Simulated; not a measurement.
# TiCo2: convergence and cost

The task here is to estimate one member of a computed series from the others.

Method: DFT PBEsol, scalar-relativistic, plane waves, PAW for the base; runs at other levels say so in their headings and inputs.

1 further run of the same task is left out (set aside as unsound or not needed). Runs told in other sessions of the task aren't counted.

### The system as given

Symmetry: Fd-3m, No. 227, cubic system. Conventional cell: a = 6.704 Å, b = 6.704 Å, c = 6.704 Å, α = 90.00°, β = 90.00°, γ = 90.00°. Ti (site symmetry -43m) is surrounded by 12 Co at 2.78 Å and 4 Ti at 2.90 Å. Co (site symmetry -3m) is surrounded by 6 Co at 2.37 Å and 6 Ti at 2.78 Å.

Coordinates:

```
Ti Co
1.0
     0.00000    3.35200    3.35200
     3.35200    0.00000    3.35200
     3.35200    3.35200    0.00000
Ti Co
2 4
Direct
  0.50000 0.50000 0.50000
  0.75000 0.75000 0.75000
  0.12500 0.12500 0.12500
  0.62500 0.12500 0.12500
  0.12500 0.12500 0.62500
  0.12500 0.62500 0.12500
```

Source of the structure: the Crystallography Open Database. It is taken as it stands there.

### The base run, which the others are set against

File input.yaml:

```yaml
crystal:
  lattice:
    - [0.0, 3.352, 3.352]
    - [3.352, 0.0, 3.352]
    - [3.352, 3.352, 0.0]
  atoms:
    - { symbol: Ti, position: [0.5, 0.5, 0.5], spin: -0.33 }
    - { symbol: Ti, position: [0.75, 0.75, 0.75], spin: -0.33 }
    - { symbol: Co, position: [0.125, 0.125, 0.125], spin: 0.85 }
    - { symbol: Co, position: [0.625, 0.125, 0.125], spin: 0.85 }
    - { symbol: Co, position: [0.125, 0.125, 0.625], spin: 0.85 }
    - { symbol: Co, position: [0.125, 0.625, 0.125], spin: 0.85 }
basis:
  ecutwfc: 420
kpoints:
  mp_grid: { grid: [10, 10, 10] }
hamiltonian:
  xc: pbesol
scf:
  occupations: { method: gaussian, width: 0.1 }
output:
  forces: true
  stress: true
  eigenvalues: true
  populations: true
magnetization:
  spin_polarized: true
```

It was run beforehand and gave: -4220.2761 eV/atom at zero smearing, pressure -11.67 GPa, largest force 0.000 eV/Å, no gap on the mesh, site moments Ti -0.28 (×2), Co +0.74 (×4) μB, in 13 SCF cycles and 51 s.

The first run:

File input.yaml:

```yaml
crystal:
  lattice:
    - [0.0, 3.352, 3.352]
    - [3.352, 0.0, 3.352]
    - [3.352, 3.352, 0.0]
  atoms:
    - { symbol: Ti, position: [0.5, 0.5, 0.5], spin: -0.31 }
    - { symbol: Ti, position: [0.75, 0.75, 0.75], spin: -0.31 }
    - { symbol: Co, position: [0.125, 0.125, 0.125], spin: 0.82 }
    - { symbol: Co, position: [0.625, 0.125, 0.125], spin: 0.82 }
    - { symbol: Co, position: [0.125, 0.125, 0.625], spin: 0.82 }
    - { symbol: Co, position: [0.125, 0.625, 0.125], spin: 0.82 }
basis:
  ecutwfc: 420
kpoints:
  mp_grid: { grid: [10, 10, 10] }
hamiltonian:
  xc: lda
scf:
  occupations: { method: gaussian, width: 0.1 }
output:
  forces: true
  stress: true
  eigenvalues: true
  populations: true
  write_density: true
  write_potential: true
  elf: true
  volumetric_format: npy
magnetization:
  spin_polarized: true
relax:
  adjacent_minimum: "off"
  f_tol: 0.01
  max_steps: 60
  cell: { stress_tol: 0.05 }
```

Launch:

```console
$ dft run input.yaml --threads 1 --pin off --max-ram 2560MiB --backend cpu --events-out ev --progress --plain --runs-dir out
```

Steps of the session up to this table: Relaxation, functional: LDA; Relaxing with functional PBEsol; Relaxing with functional PBE; Relaxation, functional: r2SCAN.

One of the session's tables, all rows but one given; the rest of the session is left out.

It belongs to the step «The sweep of the functional of a full relaxation side by side». 

| functional | a (Å) | volume (Å³/atom) |
| --- | --- | --- |
| LDA | 6.487 | 11.37 |
| PBEsol | 6.553 | 11.73 |
| PBE | ? | ? |
| r2SCAN | 6.687 | 12.46 |

**Question.** Estimate the row for PBE.

**Answer.** a (Å): 6.657; volume (Å³/atom): 12.29. In the column «a (Å)» it lies between PBEsol (6.553) and r2SCAN (6.687).

Caveats from the session: The reported cell holds thermal expansion and zero-point motion, which these runs lack, so a slightly small volume is expected. The magnetic state reached may not be the lowest one. Warnings in the runs' records: seeded moment not kept.

Wall time of the runs with 6 atoms in the input, where recorded: PBEsol single point, 23 s; PBE cell relaxation, 1.7 min; PBEsol cell relaxation, 3.7 min; r2SCAN cell relaxation, 4.2 min; LDA cell relaxation, 4.3 min. They ran on one thread of Intel Xeon 6975P-C (Granite Rapids) or virtual AMD Turin (Zen 5). The times give a sense of scale, and aren't a controlled comparison. The hosts were shared, and the program was a development build.
